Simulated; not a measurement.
ZrSeS (P3m1) from a database structure (r2SCAN+rVV10 geometry), in the program:

```cif
data_structure
_symmetry_space_group_name_H-M 'P3m1'
_symmetry_Int_Tables_number 156
_cell_length_a 3.7308
_cell_length_b 3.7308
_cell_length_c 6.0270
_cell_angle_alpha 90.000
_cell_angle_beta 90.000
_cell_angle_gamma 120.000
_cell_volume 72.65
loop_
_atom_site_label
_atom_site_type_symbol
_atom_site_symmetry_multiplicity
_atom_site_Wyckoff_symbol
_atom_site_fract_x
_atom_site_fract_y
_atom_site_fract_z
_atom_site_occupancy
Zr1 Zr 1 c 0.66667 0.33333 0.01278 1
Se1 Se 1 b 0.33333 0.66667 0.74409 1
S1 S 1 a 0.00000 0.00000 0.24313 1
```

G0W0@r2SCAN with 273 empty bands, a screening cutoff of 140 eV and a 6×6×2 mesh (PAW, contour deformation) gives 1.469 eV over the mesh points, from an r2SCAN gap of 0.916 eV; it sums over 290 bands with 287 plane waves in the screening and a wave cutoff of 500 eV. G0W0 here is at a finite number of bands, screening cutoff and k mesh, not at the basis limit. (Simulation; spin polarisation is off.)

(1) Estimate the gap with frequency model Godby-Needs pole.

(2) Estimate the gap with starting point HSE06, with them a wave cutoff of 420 eV.

## Answers

(1) 1.417 eV (-0.052 eV), from a Kohn-Sham gap of 0.916 eV.

(2) 1.638 eV (+0.169 eV), from a Kohn-Sham gap of 1.313 eV.

The runs are scalar-relativistic, without spin-orbit coupling.

Cost: 3 timed runs behind this (inputs of 3 atoms) took 3.6 to 5.1 min of wall time each, on 2 threads of Arm Neoverse V2. Launch command: `dft run input.yaml --threads 2 --pin off --max-ram 3686MiB --backend cpu --events-out ev --progress --plain --runs-dir out`. The hosts were shared, so the times are rough. The program was a development build.
